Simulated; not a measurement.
HfC:

```
Hf C
1.0
     0.00000    2.32500    2.32500
     2.32500    0.00000    2.32500
     2.32500    2.32500    0.00000
Hf C
1 1
Cartesian
  2.3250 2.3250 2.3250
  0.0000 0.0000 0.0000
```

Program: an electronic-structure code. Alike in all runs: cell as given; basis error allowed 0.001 eV/atom.

Order these runs on this cell by their pressure, lowest first.
A. level BLYP; potentials or basis all-electron LAPW, scalar-relativistic; spin off; k mesh 10 × 10 × 10; cutoff (eV) 303; smearing tetrahedron
B. level r2SCAN; potentials or basis all-electron LAPW, scalar-relativistic; spin off; k mesh 10 × 10 × 10; cutoff (eV) 303; smearing fermi-dirac 0.05 eV
C. level PBE; potentials or basis all-electron LAPW, scalar-relativistic; spin off; k mesh 10 × 10 × 10; cutoff (eV) 303; smearing gaussian 0.013 eV
D. level PBEsol; potentials or basis all-electron LAPW, scalar-relativistic; spin off; k mesh 10 × 10 × 10; cutoff (eV) 302; smearing gaussian 0.05 eV
E. level LDA; potentials or basis all-electron LAPW, relativistic spinors; spin SOC, no magnetisation; k mesh 7 × 7 × 7; cutoff (eV) 303; smearing fermi-dirac 0.05 eV

E (-12.4 GPa), D (-6.5 GPa), B (-1.4 GPa), C (0.3 GPa), A (7.6 GPa).

Caveats: the k mesh is thin for a metal, which can move the energy by tens of meV per atom (some runs).

Not every run made on this cell is shown here.

Wall time of the runs with 2 atoms in the input: BLYP single point, 3.8 s; PBE single point, 8.7 s; PBEsol single point, 8.8 s; r2SCAN band structure, 22 s; LDA band structure with spin-orbit coupling, 68 s. They ran on one thread of various AMD EPYC and Arm Neoverse processors. The times give a sense of scale, and aren't a controlled comparison. The hosts were shared, and the program was a development build.
